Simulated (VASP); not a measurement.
# CoH (Fm-3m) in VASP: notebook

Runs on CoH. Level: LDA. Tasks: single point.

Program: VASP 6.6.1. These are calculated values, not measurements. Logs are shortened: lines on timing, memory, paths and dates and some standing lists are left out, and cuts for length are marked.

**1. The structure**

Symmetry: Fm-3m, No. 225, cubic system. The conventional cell has a = 3.686 Å, b = 3.686 Å, c = 3.686 Å, α = 90.00°, β = 90.00°, γ = 90.00°. Co (site symmetry m-3m) has 6 H at 1.84 Å as nearest neighbours. Around H (site symmetry m-3m) lie 6 Co at 1.84 Å.

The cell comes from a database or a generator and needn't be the stable form of this composition.

**2. Single point, LDA, collinear spin, ferromagnetic start**

File INCAR:

```
  PREC = Accurate
  ENCUT = 520
  EDIFF = 1E-6
  ISMEAR = 0
  SIGMA = 0.05
  LREAL = Auto
  LASPH = True
  NELM = 100
  ALGO = Normal
  ISIF = 2
  LWAVE = False
  LCHARG = False
  ISPIN = 2
  MAGMOM = 2 0
  LORBIT = 11
  LMAXMIX = 4
  GGA = CA
  ADDGRID = False
```

File KPOINTS:

```
Automatic mesh
0
Gamma
  7 7 7
```

File POSCAR:

```
CoH
1.0
    0.0000000000      1.8429617100      1.8429617100
    1.8429617100      0.0000000000      1.8429617100
    1.8429617100      1.8429617100      0.0000000000
Co H
1 1
Direct
    0.0000000000      0.0000000000      0.0000000000
    0.5000000000      0.5000000000      0.5000000000
```

Potentials or basis: VASP PAW LDA potentials, release 64 (Co, H_s).

Started as:

```sh
$ cat potpaw_LDA.64/Co/POTCAR potpaw_LDA.64/H_s/POTCAR > POTCAR
$ mpirun -np 1 vasp_std > vasp.out
```

OUTCAR:

```text
PREC = Accurate
   ENCUT = 520
   EDIFF = 1E-6
   ISMEAR = 0
   LREAL = Auto
   LASPH = True
   NELM = 100
   ISIF = 2
   ISPIN = 2
   LORBIT = 11
   GGA = CA

 Found     20 irreducible k-points:

 Following reciprocal coordinates:
            Coordinates               Weight
  0.000000  0.000000  0.000000      1.000000
  0.142857  0.000000  0.000000      8.000000
  0.285714  0.000000  0.000000      8.000000
  0.428571  0.000000  0.000000      8.000000
  0.142857  0.142857  0.000000      6.000000
  0.285714  0.142857  0.000000     24.000000
   k-points           NKPTS =     20   k-points in BZ     NKDIM =     20   number of bands    NBANDS=     10
   number of dos      NEDOS =    301   number of ions     NIONS =      2
   total plane-waves  NPLWV =   8000
   dimension x,y,z NGX =    20 NGY =   20 NGZ =   20
   dimension x,y,z NGXF=    40 NGYF=   40 NGZF=   40
   ions per type =               1   1
   NGX,Y,Z   is equivalent  to a cutoff of  12.76, 12.76, 12.76 a.u.
   NGXF,Y,Z  is equivalent  to a cutoff of  25.51, 25.51, 25.51 a.u.
 SYSTEM =  unknown system
   PREC   = accura    normal or accurate (medium, high low for compatibility)
   ISTART =      0    job   : 0-new  1-cont  2-samecut
   ICHARG =      2    charge: 1-file 2-atom 10-const
   ISPIN  =      2    spin polarized calculation?
   LNONCOLLINEAR =      F non collinear calculations
   LSORBIT =      F    spin-orbit coupling
   LASPH  =      T    aspherical Exc in radial PAW
   ENCUT  =  520.0 eV  38.22 Ry    6.18 a.u.   4.85  4.85  4.85*2*pi/ulx,y,z
   NELM   =    100;   NELMIN=  2; NELMDL= -5     # of ELM steps
   EDIFF  = 0.1E-05   stopping-criterion for ELM
   LREAL  =      T    real-space projection
   EDIFFG = 0.1E-04   stopping-criterion for IOM
   NSW    =      0    number of steps for IOM
   IBRION =     -1    ionic relax: 0-MD 1-quasi-New 2-CG
   NFREE  =      0    steps in history (QN), initial steepest desc. (CG)
   ISIF   =      2    stress and relaxation
   ISYM   =      2    0-nonsym 1-usesym 2-fastsym
   POTIM  = 0.5000    time-step for ionic-motion
   TEBEG  =    0.0;   TEEND  =   0.0 temperature during run
   PSTRESS=    0.0 pullay stress
   NELECT =      10.0000    total number of electrons
   NUPDOWN=      -1.0000    fix difference up-down
   EMIN   =  10.00;   EMAX   =-10.00  energy-range for DOS
   EFERMI =   0.00;   METHOD = LEGACY
   ISMEAR =     0;   SIGMA  =   0.05  broadening in eV -4-tet -1-fermi 0-gaus
   EFERMI_NEDOS =   21; number of points for ismear=-14 and -15
   IALGO  =     38    algorithm
   IMIX   =      4    mixing-type and parameters
     AMIX     =   0.40;   BMIX     =  1.00
     AMIX_MAG =   1.60;   BMIX_MAG =  1.00
  volume/ion in A,a.u.               =       6.26        42.24
  Fermi-wavevector in a.u.,A,eV,Ry     =   1.518968  2.870433 31.392214  2.307263
  Thomas-Fermi vector in A             =   2.628017
   LORBIT       =     11    0 simple, 1 ext, 2 COOP (PROOUT), +10 PAW based schemes
   GGA     = CA    functional components
   LHFCALC =     F    Hartree Fock is set to
   AEXX    =    0.0000 exact exchange contribution
   IVDW    =     0    specifies the selected vdW correction
   LEPSILON=     F    determine dielectric tensor
   LRPA    =     F    only Hartree local field effects (RPA)
 spin polarized calculation
 Gauss-broadening in eV      SIGMA  =   0.05
  energy-cutoff  :      520.00
  volume of cell :       12.52
 maximum number of plane-waves:       345
   NGX =  9   NGY =  9   NGZ =  9

 number of electron      10.0000000 magnetization       2.0000000

 number of electron       9.9999994 magnetization       1.1604092

 Free energy of the ion-electron system (eV)
  ---------------------------------------------------
  ext. energy  EPLUGINS =         0.00000000
  ---------------------------------------------------
  free energy    TOTEN  =       -11.81696014 eV

  energy without entropy =      -11.81502092  energy(sigma->0) =      -11.81599053

 E-fermi :   9.8952     XC(G=0): -13.7041

 val. band max:        9.8833677014   @ k =  -0.2857   0.2857   0.0000
 cond. band min:       9.9085784912   @ k =   0.2857   0.1429   0.0000
 fundamental gap:      0.0252107898
 Fermi energy:         9.8952336175

 spin component 1

 k-point     1 :       0.0000    0.0000    0.0000
  band No.  band energies     occupation
      1      -2.4338      1.00000
      2       7.4204      1.00000
      3       7.4204      1.00000
      4       7.4204      1.00000
      5       8.4269      1.00000
      6       8.4269      1.00000
      7      25.0873      0.00000
      8      30.6384      0.00000
      9      31.1251      0.00000
     10      31.1251      0.00000

 k-point     2 :       0.1429    0.0000    0.0000
  band No.  band energies     occupation
      1      -1.7582      1.00000
      2       7.1930      1.00000
      3       7.5532      1.00000
      4       7.5532      1.00000
      5       8.3623      1.00000
      6       8.3623      1.00000
      7      22.1060      0.00000
      8      28.1279      0.00000
      9      30.8076      0.00000
     10      30.8076      0.00000

 k-point     3 :       0.2857    0.0000    0.0000
  band No.  band energies     occupation
      1       0.1305      1.00000
      2       6.5480      1.00000
      3       7.4864      1.00000
      4       7.4864      1.00000
      5       8.6359      1.00000
      6       8.6359      1.00000
      7      17.5688      0.00000
      8      24.8876      0.00000
      9      30.5024      0.00000
     10      30.5024      0.00000

 k-point     4 :       0.4286    0.0000    0.0000
  band No.  band energies     occupation
      1       2.7083      1.00000
      2       5.2893      1.00000
      3       7.2459      1.00000
      4       7.2459      1.00000
      5       9.1011      1.00000
      6       9.1011      1.00000
      7      14.4519      0.00000
      8      22.9307      0.00000
      9      30.7018      0.00000
     10      30.7018      0.00000

 k-point     5 :       0.1429    0.1429    0.0000
  band No.  band energies     occupation
      1      -1.5552      1.00000
      2       7.0635      1.00000
      3       7.6941      1.00000
      4       7.6941      1.00000
      5       8.0226      1.00000
      6       8.5570      1.00000
      7      22.2241      0.00000
      8      28.1772      0.00000
      9      28.1772      0.00000
     10      29.2325      0.00000

 k-point     6 :       0.2857    0.1429    0.0000
  band No.  band energies     occupation
      1      -0.1507      1.00000
      2       6.6604      1.00000
      3       7.3958      1.00000
      4       7.8339      1.00000
      5       8.3473      1.00000
      6       8.7891      1.00000
      7      19.1200      0.00000
      8      24.6114      0.00000
      9      26.6621      0.00000
     10      30.6038      0.00000

 [... further k-points ...]

 spin component 2

 k-point     1 :       0.0000    0.0000    0.0000
  band No.  band energies     occupation
      1      -2.3581      1.00000
      2       8.5077      1.00000
      3       8.5077      1.00000
      4       8.5077      1.00000
      5       9.4919      1.00000
      6       9.4919      1.00000
      7      25.1056      0.00000
      8      30.6476      0.00000
      9      31.2330      0.00000
     10      31.2330      0.00000

 k-point     2 :       0.1429    0.0000    0.0000
  band No.  band energies     occupation
      1      -1.6828      1.00000
      2       8.2347      1.00000
      3       8.6425      1.00000
      4       8.6425      1.00000
      5       9.4234      1.00000
      6       9.4234      1.00000
      7      22.1933      0.00000
      8      28.3451      0.00000
      9      31.0000      0.00000
     10      31.0000      0.00000

 k-point     3 :       0.2857    0.0000    0.0000
  band No.  band energies     occupation
      1       0.2093      1.00000
      2       7.4271      1.00000
      3       8.5167      1.00000
      4       8.5167      1.00000
      5       9.7632      0.99991
      6       9.7632      0.99991
      7      17.9137      0.00000
      8      25.0552      0.00000
      9      30.7803      0.00000
     10      30.7803      0.00000

 k-point     4 :       0.4286    0.0000    0.0000
  band No.  band energies     occupation
      1       2.8017      1.00000
      2       5.8834      1.00000
      3       8.2358      1.00000
      4       8.2358      1.00000
      5      10.2870      0.00000
      6      10.2870      0.00000
      7      15.1693      0.00000
      8      22.9859      0.00000
      9      30.9686      0.00000
     10      30.9686      0.00000

 k-point     5 :       0.1429    0.1429    0.0000
  band No.  band energies     occupation
      1      -1.4788      1.00000
      2       8.1066      1.00000
      3       8.7938      1.00000
      4       8.7938      1.00000
      5       9.0323      1.00000
      6       9.6306      1.00000
      7      22.2934      0.00000
      8      28.4197      0.00000
      9      28.4197      0.00000
     10      29.4369      0.00000

 k-point     6 :       0.2857    0.1429    0.0000
  band No.  band energies     occupation
      1      -0.0671      1.00000
      2       7.6224      1.00000
      3       8.3639      1.00000
      4       8.9081      1.00000
      5       9.4420      1.00000
      6       9.9086      0.35292
      7      19.3538      0.00000
      8      24.8996      0.00000
      9      26.9343      0.00000
     10      30.8596      0.00000

 [... further k-points ...]

------------------------ aborting loop because EDIFF is reached ----------------------------------------

  FORCE on cell =-STRESS in cart. coord.  units (eV):
  Direction    XX          YY          ZZ          XY          YZ          ZX
  --------------------------------------------------------------------------------------
  -------------------------------------------------------------------------------------
  Total       -1.0651627     -1.0651627     -1.0651627      0.0000000      0.0000000      0.0000000
  in kB     -136.3162371   -136.3162371   -136.3162371      0.0000000      0.0000000      0.0000000
  external PRESSURE =    -136.3162371 kB  Pullay stress =       0.0000000 kB

 VOLUME and BASIS-vectors are now :
 -----------------------------------------------------------------------------
  energy-cutoff  :      520.00
  volume of cell :       12.52
      direct lattice vectors                 reciprocal lattice vectors
     0.000000000  1.842961710  1.842961710    -0.271302435  0.271302435  0.271302435
     1.842961710  0.000000000  1.842961710     0.271302435 -0.271302435  0.271302435
     1.842961710  1.842961710  0.000000000     0.271302435  0.271302435 -0.271302435

 POSITION                                       TOTAL-FORCE (eV/Angst)
 -----------------------------------------------------------------------------------
      0.00000      0.00000      0.00000         0.000000      0.000000      0.000000
      1.84296      1.84296      1.84296        -0.000000      0.000000     -0.000000
 -----------------------------------------------------------------------------------
    total drift:                                0.000000     -0.000000     -0.000000

  FREE ENERGIE OF THE ION-ELECTRON SYSTEM (eV)
  ---------------------------------------------------
  free  energy   TOTEN  =       -11.8169601371 eV

  energy  without entropy=      -11.8150209245  energy(sigma->0) =      -11.81599053

 total charge

# of ion       s       p       d       tot
------------------------------------------
    1        0.403   0.545   7.448   8.397
    2        0.679   0.093   0.000   0.772
--------------------------------------------------
tot          1.082   0.639   7.448   9.169

 magnetization (x)

# of ion       s       p       d       tot
------------------------------------------
    1       -0.006  -0.012   1.197   1.179
    2       -0.009  -0.006   0.000  -0.015
--------------------------------------------------
tot         -0.015  -0.017   1.197   1.164
```

Wall time 8.4 s (1 thread of Intel Xeon 6975P-C (Granite Rapids), shared host); peak memory 0.12 GiB.

These settings aren't checked as converged: the numbers below hold their error.

Results:

| Property | Result |
| --- | --- |
| Free energy | -11.8170 eV |
| Pressure | -13.6 GPa |
| Band gap on the k mesh | none (metal or under the smearing width) |
| Net moment | 1.16 μB per cell |
| Site moments | Co +1.18; H -0.01 μB |
| Valence electrons inside the program's atomic spheres | Co 8.40; H 0.77 |

Caveat: the k mesh is coarse (spacing up to 0.42 Å⁻¹), so the values aren't converged.

**3. Single point, LDA, collinear spin, ferromagnetic start**

INCAR: that of step 2 with these lines changed.

```diff
@@ -2,6 +2,6 @@
   ENCUT = 520
-  EDIFF = 1E-6
+  EDIFF = 1E-4
   ISMEAR = 0
   SIGMA = 0.05
-  LREAL = Auto
+  LREAL = False
   LASPH = True
```

KPOINTS is that of step 2.

POSCAR is that of step 2.

Potentials or basis: VASP PAW LDA potentials, release 64 (Co, H_s).

Started as:

```sh
$ cat potpaw_LDA.64/Co/POTCAR potpaw_LDA.64/H_s/POTCAR > POTCAR
$ mpirun -np 1 vasp_std > vasp.out
```

It took 4.7 s on 1 thread of Intel Xeon 6975P-C (Granite Rapids), shared host; peak memory 0.12 GiB.

These settings aren't checked as converged: the numbers below hold their error.

What came out:

| Property | Result |
| --- | --- |
| Free energy | -11.8170 eV |
| Pressure | -14.2 GPa |
| Band gap on the k mesh | none (metal or under the smearing width) |
| Net moment | 1.17 μB per cell |
| Site moments | Co +1.18; H -0.01 μB |
| Valence electrons inside the program's atomic spheres | Co 8.40; H 0.77 |

Caveat: the k mesh is coarse (spacing up to 0.42 Å⁻¹), so the values aren't converged.

**4. Single point, LDA, collinear spin, ferromagnetic start**

INCAR: that of step 3 with these lines changed.

```diff
@@ -1,4 +1,4 @@
   PREC = Accurate
-  ENCUT = 520
-  EDIFF = 1E-4
+  ENCUT = 650
+  EDIFF = 1E-6
   ISMEAR = 0
```

KPOINTS is that of step 3.

POSCAR is that of step 3.

Started as:

```sh
$ cat potpaw_LDA.64/Co/POTCAR potpaw_LDA.64/H_s/POTCAR > POTCAR
$ mpirun -np 1 vasp_std > vasp.out
```

Wall time 6.2 s (1 thread of Intel Xeon 6975P-C (Granite Rapids), shared host); peak memory 0.13 GiB.

The run converged, but some of its settings lie outside the range that counts as converged, so its numbers aren't taken as properties of the crystal.

Results:

| Quantity | Value |
| --- | --- |
| Free energy | -11.8169 eV |
| Pressure | -13.7 GPa |
| Band gap on the k mesh | none (metal or under the smearing width) |
| Net moment | 1.16 μB per cell |
| Site moments | Co +1.18; H -0.01 μB |
| Valence electrons inside the program's atomic spheres | Co 8.40; H 0.77 |

Caveat: the k mesh is coarse (spacing up to 0.42 Å⁻¹), so the values aren't converged.

**5. Single point, LDA, collinear spin, ferromagnetic start**

INCAR: that of step 4 with these lines changed.

```diff
@@ -1,3 +1,3 @@
   PREC = Accurate
-  ENCUT = 650
+  ENCUT = 460
   EDIFF = 1E-6
```

File KPOINTS:

```
Automatic mesh
0
Gamma
  9 9 9
```

POSCAR is that of step 4.

Started as:

```sh
$ cat potpaw_LDA.64/Co/POTCAR potpaw_LDA.64/H_s/POTCAR > POTCAR
$ mpirun -np 1 vasp_std > vasp.out
```

Run time: 4.4 s. Hardware: 1 thread of Intel Xeon 6975P-C (Granite Rapids), shared host; peak memory 0.12 GiB.

These settings aren't checked as converged: the numbers below hold their error.

What came out:

```yaml
Free_energy: -11.7984 eV
Pressure: -14.2 GPa
Band_gap_on_the_k_mesh: none (metal or under the smearing width)
Net_moment: 1.08 μB per cell
Site_moments: Co +1.10; H -0.01 μB
Valence_electrons_inside_the_program's_atomic_spheres: Co 8.40; H 0.77
```

**6. For comparison**

An earlier run on the cell as given: functional PBE; potentials or basis VASP PAW PBE potentials, release 64 (Co, H); cutoff 520 eV; k mesh 12 × 12 × 12; occupations fermi-dirac, width 0.05 eV; collinear spin, ferromagnetic start; starting moments [2.0, 0.0] μB.

* Pressure: 2.3 GPa
* Band gap on the k mesh: none (metal or under the smearing width)
* Net moment: 1.16 μB per cell
* Site moments: Co +1.20; H -0.01 μB
* Valence electrons inside the program's atomic spheres: Co 8.37; H 0.55
